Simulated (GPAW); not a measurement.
Sr:

```
Sr
1.0
     0.00000    3.04235    3.04235
     3.04235    0.00000    3.04235
     3.04235    3.04235    0.00000
Sr
1
Cartesian
  0.0000 0.0000 0.0000
```

* Program: GPAW 26.7.0
* Task: relaxation of cell and atoms
* Functional: PBEsol
* Dispersion: D3
* Potentials or basis: PAW data sets generated in the run's folder for this functional
* Cutoff: 600 eV
* Basis: pw
* k mesh: 8 × 8 × 8
* Occupations: fermi-dirac, width 0.05 eV
* Spin: no spin polarisation

At the start: pressure -1.0 GPa; volume 56.32 Å³/atom.

Q: Where does the relaxation end?

A: Over 4 steps the energy falls by 17.2 meV/atom and the volume is 51.17 Å³/atom (-9.1 %); space group Fm-3m (No. 225, to 0.05 Å).

Step by step:
| step | energy change (eV) | largest force (eV/Å) | pressure (GPa) | volume (Å³) |
| --- | --- | --- | --- | --- |
| 1 | 0.0000 | 0.0000 | -0.95 | 56.32 |
| 2 | -0.0046 | 0.0000 | -0.83 | 55.52 |
| 3 | -0.0172 | 0.0000 | 0.08 | 50.82 |
| 4 | -0.0172 | 0.0000 | -0.01 | 51.17 |

Final structure:
```
CELL_PARAMETERS angstrom
0.00000 2.94672 2.94672
2.94672 0.00000 2.94672
2.94672 2.94672 0.00000
ATOMIC_POSITIONS crystal
Sr 0.00000 0.00000 0.00000
```

Caveat: the real-space grid changes only in steps as the cell moves; pairwise dispersion overbinds metals, which lowers pressure and volume.

Time and hardware: the PBEsol+D3 cell relaxation behind this took 39 s on one thread of Intel Xeon Platinum 8259CL (Skylake/Cascade Lake). The host was shared, so the time is rough.
